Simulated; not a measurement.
**CdCl2: response to strain**

CdCl2 is deformed so: zz strain of -2 %. What stress and forces result, by LAPW, PAW and all-electron datasets made for the crystal?

Method: DFT PBEsol, scalar-relativistic.

## Step 1: The starting structure

Symmetry: R-3m, No. 166, trigonal system. Conventional cell: a = 3.853 Å, b = 3.853 Å, c = 17.458 Å, α = 90.00°, β = 90.00°, γ = 120.00°. Cd (site symmetry -3m) is surrounded by 6 Cl at 2.66 Å. Cl (site symmetry 3m) has 3 Cd at 2.66 Å as nearest neighbours.

As a file:

```
Cd Cl
1.0
     1.92673    1.11240    5.81921
    -1.92673    1.11240    5.81921
     0.00000   -2.22479    5.81921
Cd Cl
1 2
Direct
  0.00000 0.00000 0.00000
  0.75000 0.75000 0.75000
  0.25000 0.25000 0.25000
```

Atoms are numbered in the order of the input: Cd1, Cl2, Cl3.

## Step 2: The deformed structure

Space group R-3m before, R-3m after.

## Step 3: All-electron LAPW

The input, input.yaml:

```yaml
crystal:
  lattice:
    - [1.9267278752, 1.1123968574, 5.7028268436]
    - [-1.9267278752, 1.1123968574, 5.7028268436]
    - [0.0, -2.2247937148, 5.7028268436]
  atoms:
    - { symbol: Cd, position: [0.0, 0.0, 0.0] }
    - { symbol: Cl, position: [0.75, 0.75, 0.75] }
    - { symbol: Cl, position: [0.25, 0.25, 0.25] }
kpoints:
  mp_grid: { grid: [8, 8, 8] }
  band_path:
    path:
      - [0.0, 0.0, 0.0]
      - [0.5, 0.5, 0.5]
      - [0.8079675734, 0.1920324266, 0.5]
      - [0.5, -0.1920324266, 0.1920324266]
      - [0.5, 0.0, 0.0]
      - [0.0, 0.0, 0.0]
      - [0.3460162133, -0.3460162133, 0.0]
      - [0.6539837867, 0.0, 0.3460162133]
      - [0.5, 0.0, 0.5]
    npoints: 5
scf:
  occupations: { method: fermi_dirac, width: 0.02 }
hamiltonian:
  xc: pbesol
  pseudopotentials: { kind: all_electron, lapw: { basis_error: 0.001 } }
output:
  forces: true
  stress: true
  eigenvalues: true
```

Command:

```
dft run input.yaml --threads 1 --pin off --max-ram 4096MiB --backend cpu --events-out ev --progress --plain --runs-dir out
```

The program printed, cut to the lines that bear on the results:

```text
LAPW: plane waves up to 7.817 Å⁻¹, error target 1.0e-3 eV per atom; small_component_spin mean_spin; Cl in spheres of 1.178 Å, 15 of its electrons in bands, Dirac shells []; Cd in spheres of 1.465 Å, 20 of its electrons in bands, Dirac shells []
[...]
Pseudopotentials: kind: all_electron
Pseudopotential: Cd, LAPW, valence charge 20, Koelling and Harmon's equation, gaussian nucleus
Pseudopotential: Cl, LAPW, valence charge 15, Koelling and Harmon's equation, gaussian nucleus
Functional definition: PBEsol
[...]
Crystal: 3 atoms, lattice volume = 73.337 Å³
Basis set: ecut = 232.8202326392575 eV, 585 PW (Γ), FFT grids on a1−a3, a2−a3, a3, exchange–correlation at level 2
Bands: 30, of which v1, the nominal top of the filled ones, is band 25 counted from 1 (24 counted from 0)
Symmetry: 12 space group operations
Space group: R-3m (ITA 166), of the structure as read, at distance tolerance 4.2e-5 Å
k-points: 65 of 512
[...]
SCF iter   1: F=—  HF=-177247.615865 eV  |F-HF|=—  |Δ(HF+E_count)|=         —  Δρ=2.90e-2  dr2=1.41e0  ethr=2.82e-3  ⟨swp⟩=2.0  Hψ=13071  notcnv=0
[...]
the basis was enlarged: its passes take 3.2 MiB over the memory plan, 1 of 1 planned eigensolver slots
[...]
SCF iter   9: F=-177247.022546 eV  HF=-177247.022546 eV  |F-HF|=2.88e-8  |Δ(HF+E_count)|=   2.24e-7  Δρ=3.07e-6  dr2=1.50e-8  ethr=2.70e-10  ⟨swp⟩=3.0  Hψ=6014  notcnv=0
[...]
NSCF: frozen V_eff on 41 k-points
SCF converged after 9 iterations
Free energy (F): -177247.022546 eV
[...]
E sigma→0 (E₀):  -177247.022546 eV
Fermi energy:    6.497599 eV
[...]
--- Forces (eV/Å), atoms counted from 1 ---
  atom   1  Cd    -0.00000000     0.00000000     0.00000000
  atom   2  Cl     0.00000000     0.00000000    -0.18174635
  atom   3  Cl    -0.00000000    -0.00000000     0.18174635
[...]
--- Stress (GPa, compression-positive) ---
       -0.811804       0.000000       0.000000
        0.000000      -0.811804      -0.000000
        0.000000       0.000000      -0.042672
  P = ⅓ Tr σ = -0.5554 GPa (-5.554 kbar)
--- Band table (eV; the first three rows and the last of 65) ---
[...]
```

Wall time 36 s (1 thread of Arm Neoverse V1, shared host); peak memory 0.46 GiB.

Read from it: pressure -0.56 GPa; gap 3.28 eV, indirect from F to Γ; largest force 0.182 eV/Å.

## Step 4: PAW with frozen cores

The input, input.yaml:

```yaml
crystal:
  lattice:
    - [1.9267278752, 1.1123968574, 5.7028268436]
    - [-1.9267278752, 1.1123968574, 5.7028268436]
    - [0.0, -2.2247937148, 5.7028268436]
  atoms:
    - { symbol: Cd, position: [0.0, 0.0, 0.0] }
    - { symbol: Cl, position: [0.75, 0.75, 0.75] }
    - { symbol: Cl, position: [0.25, 0.25, 0.25] }
kpoints:
  mp_grid: { grid: [8, 8, 8] }
scf:
  occupations: { method: fermi_dirac, width: 0.02 }
hamiltonian:
  xc: pbesol
  pseudopotentials: { kind: paw }
output:
  forces: true
  stress: true
  eigenvalues: true
  efg: { contact_densities: true }
  write_density: true
  write_potential: true
  elf: true
  volumetric_format: npy
```

Command:

```
dft run input.yaml --threads 1 --pin off --max-ram 4096MiB --backend cpu --events-out ev --progress --plain --runs-dir out
```

The program printed:

```text
basis.fft_grid_basis auto: the FFT boxes are laid along the combinations [[1, -1, 0], [0, 1, 0], [0, -1, 1]] of the cell's own vectors, 3.853, 6.121 and 3.853 Å long. The dense box has 27×45×27 points. Along the cell's own vectors, as sized, it would have 45×45×45, 2.78 times as many. Of the 12 symmetry operations that the crystal satisfies within crystal.symmetry.tolerance (time reversal apart; of a slab, those that keep its plane) the dense box along the cell's own vectors carries 12, and the one as laid loses 8 of those. basis.fft_grid_basis: typed keeps the cell's own vectors: state it where this run's energies or levels are differenced outside the engine with another run's, or held beside a run that keeps those vectors. Those combinations have planes normal to reciprocal vector 3, as the cell's own vectors have. Each planar average written beside output.write_density, output.write_potential has a row for each plane of the box: 27. The volumetric files lie along those combinations, not along the cell's own vectors: a cube or XSF file states them, and fields.json those of NumPy files.
Cd: output.efg is read without spin–orbit coupling, which moves field gradients at and beside such atoms by some per cent and up to a factor of two; PAW files take it under magnetization.noncollinear and magnetization.spin_orbit
Engine: dft
Pseudopotentials: kind: paw
Pseudopotential: Cd, paw, valence charge 20, recommended cutoff 420 eV (normal)
Pseudopotential: Cl, paw, valence charge 7, recommended cutoff 420 eV (normal)
Functional definition: PBEsol
  exchange = pbesol_x
  correlation = pbesol_c
Crystal: 3 atoms, lattice volume = 73.337 Å³
Basis set: ecut = 420 eV, 1447 PW (Γ), FFT grids on a1−a2, a2, −a2+a3, exchange–correlation on 54×90×54 points (8 copies of the dense FFT grid, shifted against one another)
Bands: 21, of which v1, the nominal top of the filled ones, is band 17 counted from 1 (16 counted from 0)
Symmetry: 12 space group operations
Space group: R-3m (ITA 166), of the structure as read, at distance tolerance 4.2e-5 Å
k-points: 65 of 512
Non-local potential: Cd, projectors of the file, l = 0: 3, l = 1: 2, l = 2: 2, l = 3: 1
Non-local potential: Cl, projectors of the file, l = 0: 2, l = 1: 2, l = 2: 2
PAW form: soft (Blöchl's): semilocal exchange-correlation on the pseudo side does not see the compensation charge
PAW frozen core: Cd, regenerated for the run's functional, and the local potential with it (the file was generated under x = pbe(κ = 0.804, μ = 0.2195149727645171), c = pbe(β = 0.06672455060314922))
PAW frozen core: Cl, regenerated for the run's functional, and the local potential with it (the file was generated under x = pbe(κ = 0.804, μ = 0.2195149727645171), c = pbe(β = 0.06672455060314922))
PAW one-centre angular grid: Cd, 590 points (default); XC on 64 Gauss nodes
PAW one-centre angular grid: Cl, 110 points (default); XC on 64 Gauss nodes
Initial density: superposition of atomic densities (neutral atoms: chi_scale 0, normalization atom), corrected by the library's trained network
Initial wavefunctions: pseudopotential atomic-orbital guess
Functional: x = pbesol(κ = 0.804, μ = 0.12345679012345678), c = pbesol(β = 0.046)
SCF iter   1: F=—  HF=-10308.930247 eV  |F-HF|=—  |Δ(HF+E_count)|=         —  Δρ=5.23e-3  dr2=2.53e-2  ethr=1.77e-3  ⟨swp⟩=6.2  Hψ=6287  notcnv=0
preconditioner: auto → Resta (q_TF=auto, 2.400 Å⁻¹)  ε∞=4.1  [insulator: Δε(μ)=3.215 eV  Ē_g=12.568 eV  σ=0.020 eV  W_gap=1.00  n_scr=22 (ndim 8)  ℏωp=22.1 eV  f_vac=0.112  D(μ)=0.00/eV (n_scr^D=0)  ε∞_Penn≈4.1]
SCF iter   2: F=—  HF=-10308.923660 eV  |F-HF|=—  |Δ(HF+E_count)|=   6.59e-3  Δρ=1.98e-3  dr2=3.82e-3  ethr=7.45e-5  ⟨swp⟩=2.8  Hψ=2844  notcnv=0
SCF iter   3: F=—  HF=-10308.922751 eV  |F-HF|=—  |Δ(HF+E_count)|=   9.08e-4  Δρ=4.83e-4  dr2=1.19e-4  ethr=1.12e-5  ⟨swp⟩=2.0  Hψ=2081  notcnv=0
SCF iter   4: F=—  HF=-10308.922793 eV  |F-HF|=—  |Δ(HF+E_count)|=   4.16e-5  Δρ=1.70e-4  dr2=2.03e-5  ethr=3.50e-7  ⟨swp⟩=2.5  Hψ=2210  notcnv=0
SCF iter   5: F=—  HF=-10308.922796 eV  |F-HF|=—  |Δ(HF+E_count)|=   3.67e-6  Δρ=3.74e-5  dr2=1.12e-6  ethr=5.97e-8  ⟨swp⟩=2.0  Hψ=2075  notcnv=0
SCF iter   6: F=—  HF=-10308.922799 eV  |F-HF|=—  |Δ(HF+E_count)|=   2.01e-6  Δρ=9.35e-6  dr2=1.08e-7  ethr=2.94e-10  ⟨swp⟩=10.5  Hψ=10072  notcnv=0
SCF iter   7: F=-10308.922799 eV  HF=-10308.922799 eV  |F-HF|=4.92e-9  |Δ(HF+E_count)|=   6.43e-8  Δρ=2.08e-6  dr2=4.89e-9  ethr=2.94e-10  ⟨swp⟩=9.0  Hψ=8388  notcnv=0
SCF 1 converged in 7 iterations: F = -10308.922799 eV  dr2 = 4.89e-9
SCF converged after 7 iterations
Free energy (F): -10308.922799 eV
Harris-Foulkes:  -10308.922799 eV  (|F-HF|=4.92e-9)
Internal energy: -10308.922799 eV  (E = F + TS)
E sigma→0 (E₀):  -10308.922799 eV
Fermi energy:    5.771471 eV
--- Per-component energies (eV) ---
  E_band       = -561.983845
  E_kinetic    = 825.311504
  E_local      = -4918.258604  (includes V_loc(G=0)·N_el)
  E_nonlocal   = 96.550076
  E_hartree    = 2216.595428
  E_xc         = -385.884872
  E_vxc        = -461.770803  (∫ρ·V_xc dr)
  E_paw        = -5299.177019  (= ΣΔE_a)
  E_vpaw       = -537.010705  (= ΣTr[D̂ρ^β])
  E_aug_tail   = 0.000199  (compensation charges beyond the density's cutoff)
  E_ewald      = -2844.558334
  E_core_change = 0.498824  (= ΣΔE_core)
  E_smearing   = -0.000000  (= −TS)
  E_closure    = -0.000000  (closes the sum)
  Σ components = -10308.922799   (vs F -10308.922799, Δ=0.00e0)
--- Forces (eV/Å), atoms counted from 1 ---
  atom   1  Cd     0.00000000     0.00000000    -0.00000000
  atom   2  Cl    -0.00000000     0.00000000    -0.18352432
  atom   3  Cl     0.00000000    -0.00000000     0.18352432
  max |Σ_I F_I| component: 2.78e-17 eV/Å
--- Stress (GPa, compression-positive) ---
       -0.823701       0.000000       0.000000
        0.000000      -0.823701      -0.000000
        0.000000      -0.000000      -0.054396
  P = ⅓ Tr σ = -0.5673 GPa (-5.673 kbar)
--- PAW observables at the nuclei: V_zz in 10²¹ V/m², potentials from the cell's mean, atoms counted from 1 ---
  atom   1  Cd V_zz =    +2.236607   η = 0.0000   by run symmetry: allowed
            electrostatic potential = -7702.195131 V   contact ρ = 1034339.869969 e/Å³
  atom   2  Cl V_zz =    -3.393077   η = 0.0000   by run symmetry: allowed
            electrostatic potential = -1775.060565 V   contact ρ = 24019.461790 e/Å³
  atom   3  Cl V_zz =    -3.393077   η = 0.0000   by run symmetry: allowed
            electrostatic potential = -1775.060565 V   contact ρ = 24019.461790 e/Å³
--- Band table (eV; the first three rows and the last of 65) ---
  k-point 0: bands = ["-95.9866", "-57.1058", "-57.0987", "-57.0987", "-9.7514", "-8.9451", "-2.4947", "-2.4947", "-2.3302", "-2.0515", "-2.0515", "0.9689", "3.3900", "3.3900", "3.8174", "3.8174", "3.9117", "7.3831", "9.9898", "12.8674", "12.8674"]
  k-point 1: bands = ["-95.9866", "-57.1058", "-57.0989", "-57.0988", "-9.6790", "-8.9551", "-2.4643", "-2.4412", "-2.2831", "-2.0669", "-2.0535", "1.0032", "2.9129", "3.2778", "3.4213", "3.7833", "3.9459", "7.9286", "10.4987", "12.2286", "13.1225"]
  k-point 2: bands = ["-95.9865", "-57.1058", "-57.0994", "-57.0989", "-9.4932", "-8.9817", "-2.4089", "-2.3411", "-2.1475", "-2.0988", "-2.0338", "1.0425", "2.1720", "2.7119", "2.9874", "3.7297", "3.8143", "8.7800", "11.1537", "12.1612", "13.6459"]
  k-point 64: bands = ["-95.9866", "-57.1058", "-57.0987", "-57.0987", "-9.5436", "-9.2004", "-2.4897", "-2.4897", "-2.2547", "-2.0509", "-2.0509", "1.5907", "2.6516", "3.2294", "3.2294", "3.9637", "3.9637", "8.6013", "10.1170", "13.2295", "13.2295"]
```

Run time: 9.3 s. Hardware: 1 thread of Arm Neoverse V1, shared host; peak memory 0.41 GiB.

Result: pressure -0.57 GPa; gap on the k mesh 3.28 eV; largest force 0.184 eV/Å; Vzz Cd1 2.24 (η = 0.00), Cl2 -3.39 (η = 0.00) (10²¹ V/m²).

The fields are shown in the conventional cell of this run's space group, carried over from its grid by interpolation.

Density in a lattice plane of the grid's cell (edges 3.85 and 17.11 Å, at 0.000 of the third edge), which holds Cd and Cl.

Values in e/Å³, 12 rows by 6 columns:
```
 0.09  0.09  0.19  0.33  0.19  0.09
 0.10  0.06  0.03  0.02  0.03  0.06
-0.22  1.55  0.21  0.05  0.21  1.55
 0.13  0.11  0.17  0.32  0.17  0.11
 0.02  0.04  0.19  0.38  0.19  0.04
 0.00  0.01  0.03  0.04  0.03  0.01
 0.02  0.04  0.19  0.38  0.19  0.04
 0.13  0.11  0.17  0.32  0.17  0.11
-0.22  1.55  0.21  0.05  0.21  1.55
 0.10  0.06  0.03  0.02  0.03  0.06
 0.09  0.09  0.19  0.33  0.19  0.09
26.58  5.08  0.18  0.08  0.18  5.08
```
Columns run along the first of these edges and rows up along the second, over one cell in 6 and 12 even steps from the bottom left corner. Atoms in the plane (fractional): Cd at (0.00, 0.00), Cl at (0.00, 0.75), Cl at (0.00, 0.25).

ELF in the same plane.

Ten even steps from ' ' (0.00) to '@' (0.92):
```
--..::**::..
    **%%**  
      ::    
@@%%::  ::%%
::@@**  **@@
%%##......##
..  ......  
    ==**==  
    ++##++  
            
    ++##++  
    ==**==  
..  ......  
%%##......##
::@@**  **@@
@@%%::  ::%%
      ::    
    **%%**  
--..::**::..
@@++..  ..++
```
Columns run along the first of these edges and rows up along the second, over one cell in 6 and 20 even steps from the bottom left corner. Atoms in the plane (fractional): Cd at (0.00, 0.00), Cl at (0.00, 0.75), Cl at (0.00, 0.25).

Both are smooth fields of the valence electrons: close to the nuclei they are not physical.

Outside the cores ELF peaks at 0.90 in the shell around Cl, 0.8 Å from Cl.

(Continued in part 2 of 2.)
